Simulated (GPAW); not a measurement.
# Ta (P6_3/mmc) in GPAW: notebook

The runs below take Ta through relaxation of cell and atoms, with PBEsol.

Everything below comes from runs of GPAW 26.7.0. Logs are shortened: lines on timing, memory, paths and dates and some standing lists are left out, and cuts for length are marked. The log counts tension as positive stress, the text compression.

### 1 The structure

It takes space group P6_3/mmc (No. 194, hexagonal). The conventional cell has a = 2.900 Å, b = 2.900 Å, c = 5.166 Å, α = 90.00°, β = 90.00°, γ = 120.00°. Ta (site symmetry -6m2) is surrounded by 12 Ta at 2.90 to 3.08 Å.

This isn't the form of Ta at room conditions, which is bcc.

### 2 Relaxation of cell and atoms, PBEsol, target pressure 10 GPa, at which the enthalpy is minimised

run.py reads:

```python
from ase import Atoms
from ase.filters import FrechetCellFilter
from ase.io import write
from ase.optimize import BFGS
from ase.units import GPa
from gpaw import GPAW, PW, setup_paths

setup_paths.insert(0, '.')

atoms = Atoms(['Ta', 'Ta'],
              cell=[[2.9003720726, 0.0, 0.0],
                    [-1.4501860363, 2.5117958953, 0.0],
                    [0.0, 0.0, 5.166274]],
              scaled_positions=[[0.3333333333, 0.6666666667, 0.25],
                                [0.6666666667, 0.3333333333, 0.75]],
              pbc=True)

calc = GPAW(mode=PW(600),
            xc='PBEsol',
            kpts={'size': (8, 8, 4), 'gamma': True},
            occupations={'name': 'fermi-dirac', 'width': 0.05},
            nbands=26,
            convergence={'density': 1e-05, 'forces': 0.0001},
            maxiter=150,
            txt='gpaw.txt')
atoms.calc = calc
opt = BFGS(FrechetCellFilter(atoms, scalar_pressure=10 * GPa), trajectory='relax.traj', logfile='-')
done = opt.run(fmax=0.02, steps=60)
calc.write('gs.gpw')
write('result.traj', atoms)
print('Converged:', done)
print('Cell:', atoms.cell.cellpar().round(4))
print('Volume:', round(atoms.get_volume(), 4))
print(atoms.get_scaled_positions().round(5))
```

Potentials or basis: PAW data sets generated in the run's folder for this functional, pw.

Run with:

```console
gpaw-setup -f PBEsol Ta
OMP_NUM_THREADS=1 python run.py
```

gpaw.txt:

```text
__  _  _
 | _ |_)|_||  |
 |__||  | ||/\| - 26.7.0

Input parameters:
  mode=PW(ecut=600.0),
  convergence={'density': 1e-05, 'forces': 0.0001},
  kpts=MonkhorstPack(size=(8, 8, 4), gamma=True),
  maxiter=150,
  nbands=26,
  occupations=Occupations(name='fermi-dirac', width=0.05),
  xc=XC(name='PBEsol')

Diagonalizing LCAO Hamiltonian
Converting LCAO to pw mode

          Ta

        Ta

Atoms  # Å, Bohr magnetons
|   | symbol |         x |        y |        z |    initial magnetic moments |
|---|--------|-----------|----------|----------|-----------------------------|
| 0 |     Ta | -0.000000 | 1.674531 | 1.291568 | ( 0.0000,  0.0000,  0.0000) |
| 1 |     Ta |  1.450186 | 0.837265 | 3.874705 | ( 0.0000,  0.0000,  0.0000) |

Unit cell  # Å
| periodic |         x |        y |        z |  lengths |     angles |
|----------|-----------|----------|----------|----------|------------|
|      yes |  2.900372 | 0.000000 | 0.000000 | 2.900372 |  90.000000 |
|      yes | -1.450186 | 2.511796 | 0.000000 | 2.900372 |  90.000000 |
|      yes |  0.000000 | 0.000000 | 5.166274 | 5.166274 | 120.000000 |

Number of symmetries: 12
Symmetry operations  # r_c * U_cc + t_c -> r_c
|    | kind |            matrix            |
|----|------|------------------------------|
|  0 |  σ   |  1, 1, 0,  0,-1, 0,  0, 0, 1 |
|  1 |  S6  |  1, 1, 0, -1, 0, 0,  0, 0,-1 |
|  2 |  E   |  1, 0, 0,  0, 1, 0,  0, 0, 1 |
|  3 |  C2  |  1, 0, 0, -1,-1, 0,  0, 0,-1 |
|  4 |  C2  |  0, 1, 0,  1, 0, 0,  0, 0,-1 |
|  5 |  C3  |  0, 1, 0, -1,-1, 0,  0, 0, 1 |
|  6 |  S6  |  0,-1, 0,  1, 1, 0,  0, 0,-1 |
|  7 |  σ   |  0,-1, 0, -1, 0, 0,  0, 0, 1 |
|  8 |  σ   | -1, 0, 0,  1, 1, 0,  0, 0, 1 |
|  9 |  i   | -1, 0, 0,  0,-1, 0,  0, 0,-1 |
| 10 |  C3  | -1,-1, 0,  1, 0, 0,  0, 0, 1 |
| 11 |  C2  | -1,-1, 0,  0, 1, 0,  0, 0,-1 |
[... 184 lines left out ...]
          Ta

        Ta

Atoms  # Å, Bohr magnetons
|   | symbol |         x |        y |        z |    initial magnetic moments |
|---|--------|-----------|----------|----------|-----------------------------|
| 0 |     Ta | -0.000000 | 1.650910 | 1.273416 | ( 0.0000,  0.0000,  0.0000) |
| 1 |     Ta |  1.429730 | 0.825455 | 3.820249 | ( 0.0000,  0.0000,  0.0000) |

Unit cell  # Å
| periodic |         x |         y |        z |  lengths |     angles |
|----------|-----------|-----------|----------|----------|------------|
|      yes |  2.859461 | -0.000000 | 0.000000 | 2.859461 |  90.000000 |
|      yes | -1.429730 |  2.476366 | 0.000000 | 2.859461 |  90.000000 |
|      yes |  0.000000 |  0.000000 | 5.093665 | 5.093665 | 120.000000 |

Number of symmetries: 12
Symmetry operations  # r_c * U_cc + t_c -> r_c
|    | kind |            matrix            |
|----|------|------------------------------|
|  0 |  σ   |  1, 1, 0,  0,-1, 0,  0, 0, 1 |
|  1 |  S6  |  1, 1, 0, -1, 0, 0,  0, 0,-1 |
|  2 |  E   |  1, 0, 0,  0, 1, 0,  0, 0, 1 |
|  3 |  C2  |  1, 0, 0, -1,-1, 0,  0, 0,-1 |
|  4 |  C2  |  0, 1, 0,  1, 0, 0,  0, 0,-1 |
|  5 |  C3  |  0, 1, 0, -1,-1, 0,  0, 0, 1 |
|  6 |  S6  |  0,-1, 0,  1, 1, 0,  0, 0,-1 |
|  7 |  σ   |  0,-1, 0, -1, 0, 0,  0, 0, 1 |
|  8 |  σ   | -1, 0, 0,  1, 1, 0,  0, 0, 1 |
|  9 |  i   | -1, 0, 0,  0,-1, 0,  0, 0,-1 |
| 10 |  C3  | -1,-1, 0,  1, 0, 0,  0, 0, 1 |
| 11 |  C2  | -1,-1, 0,  0, 1, 0,  0, 0,-1 |
[... 967 lines left out ...]
convergence criteria:
- Maximum integral of absolute [dens]ity change: 1e-05 electrons / valence electron
- Maximum change in the atomic [forces] across last 2 cycles: 0.0001 eV/Ang OR
Maximum error relative to the maximum force is below inf
- Maximum [total energy] change in last 3 cyles: 0.0005 eV / valence electron
- Maximum integral of absolute [eigenst]ate change: 4e-08 eV^2 / valence electron
maximum number of iterations: 150

SCF iterations
|iter     | |      energy | eigst |  dens |force |
|---------|-|-------------|-------|-------|------|
|iter:   1| |  -20.585508 | -2.60 |       |      |
|iter:   2| |  -20.585434 | -5.61 | -2.72 |      |
|iter:   3| |  -20.585070c| -4.85 | -2.76 |      |
|iter:   4| |  -20.585073c| -6.78 | -3.71 |      |
|iter:   5| |  -20.585073c| -7.74c| -4.17 |      |
|iter:   6| |  -20.585073c| -8.73c| -5.41c|      |
|iter:   7| |  -20.585073c| -9.63c| -5.81c|-3.72 |
|iter:   8| |  -20.585073c|-10.14c| -6.22c|-3.79 |
|iter:   9| |  -20.585073c|-10.78c| -6.55c|-4.23c|

Converged in 9 steps
Energy contributions relative to reference atoms: (reference = -848092.280618)

Energy contributions:
  Kinetic:          25.090272
  Coulomb:         -23.934667
  Zero:             -0.537321
  External:          0.000000
  Xc:              -21.195687
  Entropy:          -0.015339
  Spinorbit:         0.000000
  ----------------------------
  Free energy:     -20.592743
  Extrapolated:    -20.585073

dipole moment: (-0.000002, -0.000003, -0.000007)  # |e|*Ang
[... 26 lines left out ...]
No gap
No difference between direct/indirect transitions

Stress tensor  # eV/Ang^3
|         x |         y |         z |
|-----------|-----------|-----------|
| -0.061244 | -0.000000 |  0.000000 |
|  0.000000 | -0.061244 | -0.000000 |
|  0.000000 | -0.000000 | -0.060812 |

Forces  # eV/Ang
|       x |        y |        z |
|---------|----------|----------|
| 0.00000 |  0.00000 | -0.00002 |  # Ta   0
| 0.00000 | -0.00000 |  0.00002 |  # Ta   1

Interpolating wave functions to new cell

          Ta

        Ta

Atoms  # Å, Bohr magnetons
|   | symbol |         x |        y |        z |    initial magnetic moments |
|---|--------|-----------|----------|----------|-----------------------------|
| 0 |     Ta | -0.000000 | 1.636614 | 1.245956 | ( 0.0000,  0.0000,  0.0000) |
| 1 |     Ta |  1.417349 | 0.818307 | 3.737866 | ( 0.0000,  0.0000,  0.0000) |

Unit cell  # Å
| periodic |         x |         y |         z |  lengths |     angles |
|----------|-----------|-----------|-----------|----------|------------|
|      yes |  2.834698 |  0.000000 |  0.000000 | 2.834698 |  90.000000 |
|      yes | -1.417349 |  2.454920 | -0.000000 | 2.834698 |  90.000000 |
|      yes | -0.000000 | -0.000000 |  4.983821 | 4.983821 | 120.000000 |
[... 119 lines left out ...]
convergence criteria:
- Maximum integral of absolute [dens]ity change: 1e-05 electrons / valence electron
- Maximum change in the atomic [forces] across last 2 cycles: 0.0001 eV/Ang OR
Maximum error relative to the maximum force is below inf
- Maximum [total energy] change in last 3 cyles: 0.0005 eV / valence electron
- Maximum integral of absolute [eigenst]ate change: 4e-08 eV^2 / valence electron
maximum number of iterations: 150

SCF iterations
|iter     | |      energy | eigst |  dens |force |
|---------|-|-------------|-------|-------|------|
|iter:   1| |  -20.583487 | -3.83 |       |      |
|iter:   2| |  -20.583481 | -6.79 | -3.34 |      |
|iter:   3| |  -20.583452c| -5.88 | -3.37 |      |
|iter:   4| |  -20.583453c| -7.58c| -4.31 |      |
|iter:   5| |  -20.583452c| -9.00c| -4.71 |      |
|iter:   6| |  -20.583452c| -9.73c| -5.79c|      |
|iter:   7| |  -20.583452c|-10.12c| -6.19c|-3.67 |
|iter:   8| |  -20.583452c|-10.92c| -6.45c|-4.19c|

Converged in 8 steps
Energy contributions relative to reference atoms: (reference = -848092.280618)

Energy contributions:
  Kinetic:          25.271583
  Coulomb:         -24.084026
  Zero:             -0.537412
  External:          0.000000
  Xc:              -21.225959
  Entropy:          -0.015275
  Spinorbit:         0.000000
  ----------------------------
  Free energy:     -20.591090
  Extrapolated:    -20.583452

dipole moment: (-0.000002, -0.000003, -0.000007)  # |e|*Ang
[... 29 lines left out ...]
Stress tensor  # eV/Ang^3
|         x |         y |         z |
|-----------|-----------|-----------|
| -0.062174 | -0.000000 |  0.000000 |
| -0.000000 | -0.062174 | -0.000000 |
|  0.000000 | -0.000000 | -0.062299 |

Forces  # eV/Ang
|        x |       y |        z |
|----------|---------|----------|
| -0.00000 | 0.00000 | -0.00001 |  # Ta   0
|  0.00000 | 0.00000 |  0.00001 |  # Ta   1

# Writing to gs.gpw (mode='')
```

Run time: 2.2 min. Hardware: 1 thread of Arm Neoverse V1, shared host; peak memory 0.27 GiB.

Results:

- Free energy: -20.5911 eV
- Relaxed volume: 17.34 Å³/atom
- Relaxed cell: a = 2.835 Å, b = 2.835 Å, c = 4.984 Å, α = 90.00°, β = 90.00°, γ = 120.00°
- Space group after relaxing (to 0.05 Å): P6_3/mmc (No. 194)
- Energy change on relaxing (the enthalpy is what falls): +8.4 meV/atom
- Ionic steps: 7
- Pressure after relaxing: 10.0 GPa
- Band gap on the k mesh: none (metal or under the smearing width)

The path:
| step | energy change (eV) | largest force (eV/Å) | pressure (GPa) | volume (Å³) |
| --- | --- | --- | --- | --- |
| 1 | 0.0000 | 0.0000 | -6.91 | 37.64 |
| 2 | -0.0285 | 0.0000 | 1.35 | 36.07 |
| 3 | 0.0244 | 0.0000 | 10.70 | 34.61 |
| 4 | 0.0182 | 0.0000 | 10.08 | 34.69 |
| 5 | 0.0133 | 0.0000 | 9.60 | 34.75 |
| 6 | 0.0151 | 0.0000 | 9.79 | 34.71 |
| 7 | 0.0167 | 0.0000 | 9.97 | 34.68 |

Final structure:
```
Ta
1.0
     2.83470    0.00000    0.00000
    -1.41735    2.45492    0.00000
     0.00000    0.00000    4.98382
Ta
2
Direct
  0.33333 0.66667 0.25000
  0.66667 0.33333 0.75000
```

Caveat: the real-space grid changes only in steps as the cell moves. The run has no spin-orbit coupling, so splittings on Ta are missing.

### 3 Relaxation of cell and atoms, PBEsol, target pressure 20 GPa, at which the enthalpy is minimised

Edit run.py of step 2 so:

```diff
@@ -26,3 +26,3 @@
 atoms.calc = calc
-opt = BFGS(FrechetCellFilter(atoms, scalar_pressure=10 * GPa), trajectory='relax.traj', logfile='-')
+opt = BFGS(FrechetCellFilter(atoms, scalar_pressure=20 * GPa), trajectory='relax.traj', logfile='-')
 done = opt.run(fmax=0.02, steps=60)
```

Potentials or basis: PAW data sets generated in the run's folder for this functional, pw.

Run with:

```console
gpaw-setup -f PBEsol Ta
OMP_NUM_THREADS=1 python run.py
```

Wall time 1.9 min (1 thread of Arm Neoverse V1, shared host); peak memory 0.26 GiB.

It converged, with:

```
Free energy                                            : -20.4692 eV
Relaxed volume                                         : 16.68 Å³/atom
Relaxed cell                                           : a = 2.802 Å, b = 2.802 Å, c = 4.906 Å, α = 90.00°, β = 90.00°, γ = 120.00°
Space group after relaxing (to 0.05 Å)                 : P6_3/mmc (No. 194)
Energy change on relaxing (the enthalpy is what falls) : +69.4 meV/atom
Ionic steps                                            : 7
Pressure after relaxing                                : 19.9 GPa
Band gap on the k mesh                                 : none (metal or under the smearing width)
```

Step by step:
| step | energy change (eV) | largest force (eV/Å) | pressure (GPa) | volume (Å³) |
| --- | --- | --- | --- | --- |
| 1 | 0.0000 | 0.0000 | -6.91 | 37.64 |
| 2 | -0.0053 | 0.0000 | 6.93 | 35.17 |
| 3 | 0.1609 | 0.0000 | 21.27 | 33.23 |
| 4 | 0.1421 | 0.0000 | 20.12 | 33.37 |
| 5 | 0.1306 | 0.0000 | 19.42 | 33.44 |
| 6 | 0.1343 | 0.0000 | 19.64 | 33.40 |
| 7 | 0.1388 | 0.0000 | 19.93 | 33.37 |

Final structure:
```
CELL_PARAMETERS angstrom
2.80221 0.00000 0.00000
-1.40110 2.42678 0.00000
0.00000 0.00000 4.90640
ATOMIC_POSITIONS crystal
Ta 0.33333 0.66667 0.25000
Ta 0.66667 0.33333 0.75000
```

Levels at points of the mesh, in eV from the Fermi level:
```
           k point  band 9  band 10  band 11  band 12  band 13  band 14  band 15  band 16  band 17  band 18
(0.00, 0.00, 0.00)   -8.49    -5.15    -0.45     0.55     0.62     0.62     1.33     1.33     3.23     3.23
(0.00, 0.00, 0.50)   -6.41    -6.41    -1.12    -1.12     0.66     0.66     0.66     0.66     5.07     5.07
(0.50, 0.50, 0.00)   -4.31    -4.29    -3.78    -0.21    -0.16     0.78     0.81     6.55     7.33     7.73
(0.50, 0.50, 0.50)   -4.76    -4.76    -2.56    -2.56     2.06     2.06     2.87     2.87     6.59     6.59
```

Caveat: the real-space grid changes only in steps as the cell moves. The run has no spin-orbit coupling, so splittings on Ta are missing.

### 4 Relaxation of cell and atoms, PBEsol, target pressure 30 GPa, at which the enthalpy is minimised

Edit run.py of step 3 so:

```diff
@@ -26,3 +26,3 @@
 atoms.calc = calc
-opt = BFGS(FrechetCellFilter(atoms, scalar_pressure=20 * GPa), trajectory='relax.traj', logfile='-')
+opt = BFGS(FrechetCellFilter(atoms, scalar_pressure=30 * GPa), trajectory='relax.traj', logfile='-')
 done = opt.run(fmax=0.02, steps=60)
```

Potentials or basis: PAW data sets generated in the run's folder for this functional, pw.

Run with:

```console
gpaw-setup -f PBEsol Ta
OMP_NUM_THREADS=1 python run.py
```

gpaw.txt:

```text
__  _  _
 | _ |_)|_||  |
 |__||  | ||/\| - 26.7.0

Input parameters:
  mode=PW(ecut=600.0),
  convergence={'density': 1e-05, 'forces': 0.0001},
  kpts=MonkhorstPack(size=(8, 8, 4), gamma=True),
  maxiter=150,
  nbands=26,
  occupations=Occupations(name='fermi-dirac', width=0.05),
  xc=XC(name='PBEsol')

Diagonalizing LCAO Hamiltonian
Converting LCAO to pw mode

          Ta

        Ta

Atoms  # Å, Bohr magnetons
|   | symbol |         x |        y |        z |    initial magnetic moments |
|---|--------|-----------|----------|----------|-----------------------------|
| 0 |     Ta | -0.000000 | 1.674531 | 1.291568 | ( 0.0000,  0.0000,  0.0000) |
| 1 |     Ta |  1.450186 | 0.837265 | 3.874705 | ( 0.0000,  0.0000,  0.0000) |

Unit cell  # Å
| periodic |         x |        y |        z |  lengths |     angles |
|----------|-----------|----------|----------|----------|------------|
|      yes |  2.900372 | 0.000000 | 0.000000 | 2.900372 |  90.000000 |
|      yes | -1.450186 | 2.511796 | 0.000000 | 2.900372 |  90.000000 |
[... 1087 lines left out ...]
|    | kind |            matrix            |
|----|------|------------------------------|
|  0 |  σ   |  1, 1, 0,  0,-1, 0,  0, 0, 1 |
|  1 |  S6  |  1, 1, 0, -1, 0, 0,  0, 0,-1 |
|  2 |  E   |  1, 0, 0,  0, 1, 0,  0, 0, 1 |
|  3 |  C2  |  1, 0, 0, -1,-1, 0,  0, 0,-1 |
|  4 |  C2  |  0, 1, 0,  1, 0, 0,  0, 0,-1 |
|  5 |  C3  |  0, 1, 0, -1,-1, 0,  0, 0, 1 |
|  6 |  S6  |  0,-1, 0,  1, 1, 0,  0, 0,-1 |
|  7 |  σ   |  0,-1, 0, -1, 0, 0,  0, 0, 1 |
|  8 |  σ   | -1, 0, 0,  1, 1, 0,  0, 0, 1 |
[... 171 lines left out ...]
Stress tensor  # eV/Ang^3
|         x |         y |         z |
|-----------|-----------|-----------|
| -0.184866 |  0.000000 |  0.000000 |
|  0.000000 | -0.184866 |  0.000000 |
| -0.000000 |  0.000000 | -0.183512 |

Forces  # eV/Ang
|       x |        y |        z |
|---------|----------|----------|
| 0.00000 |  0.00000 |  0.00002 |  # Ta   0
| 0.00000 | -0.00000 | -0.00002 |  # Ta   1

Interpolating wave functions to new cell

          Ta
[... 200 lines left out ...]
Stress tensor  # eV/Ang^3
|         x |         y |         z |
|-----------|-----------|-----------|
| -0.186593 |  0.000000 | -0.000000 |
|  0.000000 | -0.186593 |  0.000000 |
|  0.000000 |  0.000000 | -0.186764 |

Forces  # eV/Ang
|        x |       y |        z |
|----------|---------|----------|
| -0.00000 | 0.00000 |  0.00002 |  # Ta   0
|  0.00000 | 0.00000 | -0.00002 |  # Ta   1

# Writing to gs.gpw (mode='')
```

Wall time 1.8 min (1 thread of Arm Neoverse V1, shared host); peak memory 0.26 GiB.

Results:

```
Free energy                                            : -20.2936 eV
Relaxed volume                                         : 16.12 Å³/atom
Relaxed cell                                           : a = 2.772 Å, b = 2.772 Å, c = 4.842 Å, α = 90.00°, β = 90.00°, γ = 120.00°
Space group after relaxing (to 0.05 Å)                 : P6_3/mmc (No. 194)
Energy change on relaxing (the enthalpy is what falls) : +157.2 meV/atom
Ionic steps                                            : 7
Pressure after relaxing                                : 29.9 GPa
Band gap on the k mesh                                 : none (metal or under the smearing width)
```

The path:
```csv
step,energy change (eV),largest force (eV/Å),pressure (GPa),volume (Å³)
1,0.0000,0.0000,-6.91,37.64
2,0.0494,0.0000,13.03,34.30
3,0.3532,0.0000,31.71,32.06
4,0.3204,0.0000,30.14,32.22
5,0.3030,0.0000,29.33,32.30
6,0.3072,0.0000,29.55,32.27
7,0.3144,0.0000,29.90,32.23
```

Final structure:
```
Ta
1.0
     2.77242    0.00000    0.00000
    -1.38621    2.40098    0.00000
     0.00000    0.00000    4.84219
Ta
2
Direct
  0.33333 0.66667 0.25000
  0.66667 0.33333 0.75000
```

Levels at points of the mesh, in eV from the Fermi level:
| k point | band 10 | band 11 | band 12 | band 13 | band 14 | band 15 | band 16 | band 17 |
| --- | --- | --- | --- | --- | --- | --- | --- | --- |
| (0.00, 0.00, 0.00) | -5.28 | -0.47 | 0.60 | 0.60 | 0.74 | 1.36 | 1.36 | 3.31 |
| (0.00, 0.00, 0.50) | -6.45 | -1.14 | -1.14 | 0.64 | 0.64 | 0.64 | 0.64 | 5.26 |
| (0.50, 0.50, 0.00) | -4.40 | -3.96 | -0.20 | -0.07 | 0.74 | 0.87 | 6.84 | 7.62 |
| (0.50, 0.50, 0.50) | -4.94 | -2.69 | -2.69 | 2.23 | 2.23 | 2.94 | 2.94 | 6.89 |

Caveat: the real-space grid changes only in steps as the cell moves.

### 5 The runs side by side

| cell | target pressure | gap on the mesh (eV) | pressure (GPa) |
| --- | --- | --- | --- |
| relaxed to 10 GPa | 10 GPa | none | 10.0 |
| relaxed to 20 GPa | 20 GPa | none | 19.9 |
| relaxed to 30 GPa | 30 GPa | none | 29.9 |

Alike in all rows: task relaxation of cell and atoms; level PBEsol; potentials or basis PAW data sets generated in the run's folder for this functional, pw; no spin polarisation; k mesh 8 × 8 × 4; cutoff (eV) 600; smearing fermi-dirac 0.05 eV.

Caveats: the real-space grid changes only in steps as the cell moves.

Absolute energies hang on the potentials; compare differences alone.
